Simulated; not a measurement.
**B interstitial in SnO2**

The task here is to estimate one member of a computed series from the others.

Method: DFT PBE, scalar-relativistic, plane waves, PAW.

2 further runs of the same task are left out: 2 set aside as unsound or not needed.

### The structure to begin with

The structure is tetragonal, space group P4_2/mnm (No. 136). The conventional cell has a = 4.827 Å, b = 4.827 Å, c = 3.238 Å, α = 90.00°, β = 90.00°, γ = 90.00°. Around Sn (site symmetry mmm) lie 6 O at 2.09 Å. O (site symmetry m2m) is surrounded by 3 Sn at 2.09 Å.

Coordinates:

```
Sn O
1.0
     4.82652    0.00000    0.00000
     0.00000    4.82837    0.00000
     0.00000    0.00000    3.23817
Sn O
2 4
Direct
  0.50000 0.50000 0.50000
  0.00000 0.00000 0.00000
  0.30650 0.30666 0.00000
  0.80650 0.19334 0.50000
  0.19350 0.80666 0.50000
  0.69350 0.69334 0.00000
```

It goes back to an entry of the Materials Project, which need not be the stable form.

This cell was relaxed beforehand with the same method: volume 12.58 Å³/atom, gap on the mesh 0.68 eV.

The host's static dielectric tensor, from an earlier linear-response run, has a mean of 12.98.

The perfect supercell (rows 1 1 2; 1 -1 -2; -1 1 -2 in vectors of this cell) was computed beforehand with the same settings: E(σ→0) = -114543.7600 eV for 48 atoms, gap 1.81 eV on its own mesh.

Set-up of the first run:

input.yaml reads:

```yaml
crystal:
  lattice:
    - [4.8265168699, 4.8283687418, 6.4763336527]
    - [4.8265168699, -4.8283687418, -6.4763336527]
    - [-4.8265168699, 4.8283687418, -6.4763336527]
  atoms:
    - { symbol: Sn, position: [0.5, 0.875, 0.875] }
    - { symbol: Sn, position: [0.5, 0.625, 0.625] }
    - { symbol: Sn, position: [0.5, 0.375, 0.375] }
    - { symbol: Sn, position: [0.5, 0.125, 0.125], spin: 0.2 }
    - { symbol: Sn, position: [0.0, 0.375, 0.875] }
    - { symbol: Sn, position: [0.0, 0.125, 0.625] }
    - { symbol: Sn, position: [0.0, 0.875, 0.375] }
    - { symbol: Sn, position: [0.0, 0.625, 0.125] }
    - { symbol: Sn, position: [0.5, 0.75, 0.25] }
    - { symbol: Sn, position: [0.5, 0.5, 0.0] }
    - { symbol: Sn, position: [0.5, 0.25, 0.75] }
    - { symbol: Sn, position: [0.5, 0.0, 0.5] }
    - { symbol: Sn, position: [0.0, 0.25, 0.25] }
    - { symbol: Sn, position: [0.0, 0.0, 0.0] }
    - { symbol: Sn, position: [0.0, 0.75, 0.75] }
    - { symbol: Sn, position: [0.0, 0.5, 0.5] }
    - { symbol: O, position: [0.3065789402, 0.903248087, 0.9033308532], spin: 0.2 }
    - { symbol: O, position: [0.3065789402, 0.653248087, 0.6533308532] }
    - { symbol: O, position: [0.3065789402, 0.403248087, 0.4033308532] }
    - { symbol: O, position: [0.3065789402, 0.153248087, 0.1533308532], spin: 0.2 }
    - { symbol: O, position: [0.8065789402, 0.403248087, 0.9033308532] }
    - { symbol: O, position: [0.8065789402, 0.153248087, 0.6533308532] }
    - { symbol: O, position: [0.8065789402, 0.903248087, 0.4033308532] }
    - { symbol: O, position: [0.8065789402, 0.653248087, 0.1533308532] }
    - { symbol: O, position: [0.4999172337, 0.028248087, 0.7216691468] }
    - { symbol: O, position: [0.4999172337, 0.778248087, 0.4716691468] }
    - { symbol: O, position: [0.4999172337, 0.528248087, 0.2216691468] }
    - { symbol: O, position: [0.4999172337, 0.278248087, 0.9716691468] }
    - { symbol: O, position: [0.9999172337, 0.528248087, 0.7216691468] }
    - { symbol: O, position: [0.9999172337, 0.278248087, 0.4716691468] }
    - { symbol: O, position: [0.9999172337, 0.028248087, 0.2216691468] }
    - { symbol: O, position: [0.9999172337, 0.778248087, 0.9716691468], spin: 0.2 }
    - { symbol: O, position: [0.5000827663, 0.721751913, 0.0283308532] }
    - { symbol: O, position: [0.5000827663, 0.471751913, 0.7783308532] }
    - { symbol: O, position: [0.5000827663, 0.221751913, 0.5283308532] }
    - { symbol: O, position: [0.5000827663, 0.971751913, 0.2783308532] }
    - { symbol: O, position: [8.27663e-05, 0.221751913, 0.0283308532] }
    - { symbol: O, position: [8.27663e-05, 0.971751913, 0.7783308532] }
    - { symbol: O, position: [8.27663e-05, 0.721751913, 0.5283308532] }
    - { symbol: O, position: [8.27663e-05, 0.471751913, 0.2783308532] }
    - { symbol: O, position: [0.6934210598, 0.096751913, 0.0966691468] }
    - { symbol: O, position: [0.6934210598, 0.846751913, 0.8466691468] }
    - { symbol: O, position: [0.6934210598, 0.596751913, 0.5966691468] }
    - { symbol: O, position: [0.6934210598, 0.346751913, 0.3466691468] }
    - { symbol: O, position: [0.1934210598, 0.596751913, 0.0966691468] }
    - { symbol: O, position: [0.1934210598, 0.346751913, 0.8466691468] }
    - { symbol: O, position: [0.1934210598, 0.096751913, 0.5966691468] }
    - { symbol: O, position: [0.1934210598, 0.846751913, 0.3466691468] }
    - { symbol: B, position: [0.25, 0.95, 0.05], spin: 0.2 }
  host:
    lattice:
      - [4.8265168699, 0.0, 0.0]
      - [0.0, 4.8283687418, 0.0]
      - [0.0, 0.0, 3.2381668263]
    atoms:
      - { symbol: Sn, position: [0.5, 0.5, 0.5] }
      - { symbol: Sn, position: [0.0, 0.0, 0.0] }
      - { symbol: O, position: [0.306496174, 0.3066617065, 0.0] }
      - { symbol: O, position: [0.806496174, 0.1933382935, 0.5] }
      - { symbol: O, position: [0.193503826, 0.8066617065, 0.5] }
      - { symbol: O, position: [0.693503826, 0.6933382935, 0.0] }
basis:
  ecutwfc: 420
  xc_grid: 2
kpoints:
  mp_grid: { grid: [2, 2, 2], shift: [0.5, 0.5, 0.5] }
hamiltonian:
  xc: pbe
scf:
  occupations: { method: gaussian, width: 0.01 }
output:
  forces: true
  stress: false
  eigenvalues: true
  populations: true
  charged_corrections:
    defect_position: [0.25, 0.95, 0.05]
    epsilon: [[14.0283, 0.0, 0.0], [0.0, 14.0284, 0.0], [0.0, 0.0, 10.8953]]
magnetization:
  spin_polarized: true
relax:
  adjacent_minimum: "off"
  f_tol: 0.025
  max_steps: 45
```

On the command line:

```
dft run input.yaml --threads 4 --pin off --max-ram 6144MiB --backend cpu --events-out ev --progress --plain --runs-dir out
```

Among the steps run: Relaxing the defect, charge 0; More of the same log: B interstitial, charge +0, atoms relaxed at the host's cell; Charge state +1; Relaxing the defect, charge +2; More of the same log: B interstitial, charge +2, atoms relaxed at the host's cell; Charge state +3; More of the same log: B interstitial, charge +3, atoms relaxed at the host's cell.

One table of the session follows, with a row left open; its other results are not shown here.

It belongs to the step «Formation energy and levels». 

| charge | E(defect cell) - E(host) (eV) | image and alignment correction (eV) | over the neutral state, Fermi level at the valence top (eV) | formation energy (eV) | largest move (Å) |
| --- | --- | --- | --- | --- | --- |
| +3 | -188.064 | 1.719 | -5.859 | -4.21 | 0.61 |
| +2 | ? | ? | ? | ? | ? |
| +1 | -166.197 | 0.350 | -2.844 | -1.19 | 0.69 |
| 0 | -154.261 | 0.000 | 0.000 | 1.65 | 0.78 |

**Question.** Estimate the row for charge = +2.

Worked estimate for «E(defect cell) - E(host) (eV)». A straight line through the neighbours (3, -188.064) and (1, -166.197) gives -188.064 + (-166.197 + 188.064) × (2 − 3) / (1 − 3) = -177.130; a parabola fitted to 3 rows on both sides gives -177.465.

**Answer.** E(defect cell) - E(host) (eV): -177.453; image and alignment correction (eV): 0.939; over the neutral state, Fermi level at the valence top (eV): -4.770; formation energy (eV): -3.12; largest move (Å): 0.64. In «E(defect cell) - E(host) (eV)» the line misses by +0.323 and the parabola by -0.012.

Atoms are taken from and returned to the elements' standard states: B -155.914 eV an atom at this level. Charged cells are corrected for image charges with the static dielectric tensor and aligned with the host's potential at far atoms (dft place-levels); the valence top of the host lies at 8.742 eV on the runs' scale, and no band-filling term is added.

Limits of these values: In charges +2, +1 and 0 the extra carrier would gain by moving to a band edge of the host at this level and cell size; a small cell and a semilocal functional both favour that, so a real bound level isn't ruled out. Warnings in the runs' records: filled band counts differ across k points, seeded moment not kept, field response mesh resolution.

Timing: 7 of the runs behind this took 5.6 s to 7.2 min of wall time each (median 1.8 min), on 4 threads of Arm Neoverse V1 (where recorded). For example: PBE single point (48 atoms), 14 s; PBE phonon run, 2.5 min; PBE relaxation (4 runs, 49 atoms), 85 s to 7.2 min each. The times give a sense of scale, and aren't a controlled comparison. Some machines were shared, so the times are rough. The program was a development build.
